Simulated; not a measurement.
## Fe: the effect of functional

Crystal: Fe.

```
CELL_PARAMETERS angstrom
-1.41354 1.41354 1.41354
1.41354 -1.41354 1.41354
1.41354 1.41354 -1.41354
ATOMIC_POSITIONS crystal
Fe 0.00000 0.00000 0.00000
```

The cell isn't the ideal one: volume scaled by 0.94.

Alike in all runs:

* Program: an electronic-structure code
* Task: single point
* Potentials or basis: all-electron LAPW, scalar-relativistic
* Basis error allowed: 0.001 eV/atom
* k mesh: 13 × 13 × 13
* Occupations: fermi-dirac, width 0.05 eV
* Spin: collinear spin, ferromagnetic start
* Starting moments: [3.0] μB

Q: One run gave: pressure -17.7 GPa; moment 2.09 μB. Which functional did it use?
A. PBEsol
B. LDA
C. r2SCAN

A: B.

```csv
functional,cutoff,pressure (GPa),moment (μB)
LDA,317 eV (chosen from the basis error),-17.7,2.09
PBEsol,317 eV (chosen from the basis error),-9.4,2.12
r2SCAN,318 eV (chosen from the basis error),9.1,2.64
```

Runs at the PBE level aren't shown here.

Wall-clock times: LDA single point, 6.4 s; PBEsol single point, 8.2 s; r2SCAN single point, 15 s. They ran on 2 threads of Arm Neoverse V1. The times give a sense of scale, and aren't a controlled comparison. The hosts were shared, and the program was a development build.
